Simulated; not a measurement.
KMnF3:

```
Mn K F
1.0
     4.18930    0.00000    0.00000
     0.00000    4.18930    0.00000
     0.00000    0.00000    4.18930
Mn K F
1 1 3
Direct
  0.00000 0.00000 0.00000
  0.50000 0.50000 0.50000
  0.00000 0.00000 0.50000
  0.00000 0.50000 0.00000
  0.50000 0.00000 0.00000
```

Base run:

| Quantity | Value |
| --- | --- |
| Program | unnamed code |
| Functional | PBE |
| Potentials or basis | built-in PAW |
| Cutoff | 420 eV (not typed: the program's choice for these potentials) |
| k mesh | 5 × 5 × 5 |
| Occupations | fermi-dirac, width 0.05 eV |
| Spin | collinear spin, ferromagnetic start |
| Starting moments | [1.0, 0.0, 0.0, 0.0, 0.0] μB |
| Fixed moment | 1 μB |

Its results: pressure -3.3 GPa; site moments Mn +0.79; K -0.00; F +0.02 μB.

Q: The run is repeated on the same cell with these changes: fixed moment from 1 μB to 3 μB; moments at the start from [1.0, 0.0, 0.0, 0.0, 0.0] to [3.0, 0.0, 0.0, 0.0, 0.0]. What comes out?

A: Pressure -4.2 GPa; site moments Mn +2.58; K -0.00; F +0.02 μB.

Caveats: the total moment is fixed, so each spin has its own Fermi level; a cell with one magnetic atom can't hold antiferromagnetic order, which such compounds often take; the thresholds are loose for stress.

Of two timed runs behind this (PBE single point; inputs of 5 atoms), the shorter took 1.5 s of wall time and the longer 2.2 s, on 2 threads of Intel Xeon Platinum 8488C (Sapphire Rapids). Launch command: `dft run input.yaml --threads 2 --pin off --max-ram 5632MiB --backend cpu --events-out ev --progress --plain --runs-dir out`. The hosts were shared with other jobs. The program was a development build.
